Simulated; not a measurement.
Runs of the program on VO2. Symmetry: C2/m, No. 12, monoclinic system. The conventional cell has a = 5.024 Å, b = 3.067 Å, c = 5.048 Å, α = 90.00°, β = 107.92°, γ = 90.00°. V (site symmetry 2/m) is surrounded by 6 O at 1.89 to 2.02 Å. O (site symmetry m) is surrounded by 3 V at 1.89 to 2.02 Å. The cell comes from a database or a generator and needn't be the stable form of this composition.

```tsv
task	level	cell	cutoff (eV)	smearing	points for each segment of the path	gap on the mesh (eV)	pressure (GPa)	moment (μB)	relaxed volume (Å³/atom)	largest force (eV/Å)
band structure	RPBE	as given	420	fermi-dirac 0.05 eV	14	none	(c)	1.00	-	0.32
relaxation of cell and atoms	revPBE+D3(BJ)	relaxed	420	fermi-dirac 0.05 eV	-	-	0.0	1.00	10.54	-
single point	PBE	as given	420	gaussian 0.017 eV	-	none	-7.3	1.00	-	0.51
single point	PBE	as given	420	gaussian 0.016 eV	-	none	-7.3	1.00	-	0.51
single point	PBE	as given	420	gaussian 0.018 eV	-	none	-7.3	1.00	-	0.51
single point	PBE	as given	420	gaussian 0.014 eV	-	none	-7.3	1.00	-	0.51
relaxation of cell and atoms	PBE+D3(BJ)	relaxed	420	fermi-dirac 0.05 eV	-	none	0.0	1.00	(b)	-
single point	PBE	as given	420	gaussian 0.012 eV	-	none	-7.3	1.00	-	0.52
relaxation of cell and atoms	RPBE+D3(BJ)	relaxed	420	fermi-dirac 0.05 eV	-	none	0.0	1.00	10.10	-
relaxation of cell and atoms	PBE+D4	relaxed	420	fermi-dirac 0.05 eV	-	-	0.0	1.00	(a)	-
relaxation of cell and atoms	RPBE+D4	relaxed	420	fermi-dirac 0.05 eV	-	none	0.0	1.00	10.75	-
band structure	r2SCAN	as given	500	fermi-dirac 0.05 eV	14	none	-11.1	1.00	-	0.85
```

Alike in all rows: potentials or basis built-in PAW; spin collinear, ferromagnetic start; k mesh 10 × 10 × 6.

Problem. Fill in the values left out.

Solution. (a) 10.96; (b) 10.81; (c) -3.1.

Caveats: semilocal functionals often make such compounds metallic where correlation or magnetic order opens a gap, which also shifts bond lengths (some runs); the PAW data sets come from PBE, with cores solved anew for the run's functional, which leaves a small shift of forces and pressure (some runs); the plane-wave basis is chosen anew once the cell has moved, so the energies of steps on either side of that aren't comparable (some runs); pairwise dispersion overbinds metals, which lowers pressure and volume (some runs); the volume moved by over 15 % (some runs); the magnetic or orbital state may not be the lowest (some runs).

A gap of «none» marks a metal or a gap under the smearing width.

Cost: 12 timed runs behind this (inputs of 3 atoms) took 18 s to 5.2 min of wall time each (median 45 s), on 2 threads of Intel Xeon at 2.5 GHz (Skylake/Cascade Lake). Of these: PBE single point (5 runs), 18 to 23 s each; RPBE band structure, 27 s; PBE+D4 cell relaxation, 2.3 min; revPBE+D3(BJ) cell relaxation, 3.1 min; PBE+D3(BJ) cell relaxation, 3.8 min; RPBE+D3(BJ) cell relaxation, 5.2 min. Launch command: `dft run input.yaml --threads 2 --pin off --max-ram 5632MiB --backend cpu --events-out ev --progress --plain --runs-dir out`. The times give a sense of scale, and aren't a controlled comparison. The hosts were shared, so the times are rough. The program was a development build.
